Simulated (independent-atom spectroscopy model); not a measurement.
**Rb₂ZrCl₆: X-ray fluorescence**

Material: Rb₂ZrCl₆, density 2.992 g/cm³ (from a cell in the Crystallography Open Database). Simulated primary fluorescence of a thick homogeneous sample (Sherman equation, xraylib cascade cross sections); no secondary enhancement or detector response. Only a fixed set of main lines is modelled (Kα, Kβ; from Sc Lℓ, Lη, Lα, Lβ1-4,6,15, Lγ1-3; from Gd Mα and Mβ, which are rough), and Siegbahn partners within 80 eV are merged at their weighted mean. Lines under 1 keV or 0.3 % are left out.

Conditions: 17.479 keV photons, incidence 60°, take-off 40° from the surface.

```tsv
energy (keV)	assignment	relative intensity	depth (μm)
13.375	Rb Kα1,2	100.0	39
14.958	Rb Kβ1,3	17.9	44
15.185	Rb Kβ2	2.1	45
```

The depth is the 1/e sampling depth of each line in this geometry.

No peak is listed for Zr, Cl: its lines are not excited, lie outside the range or fall under the cut.
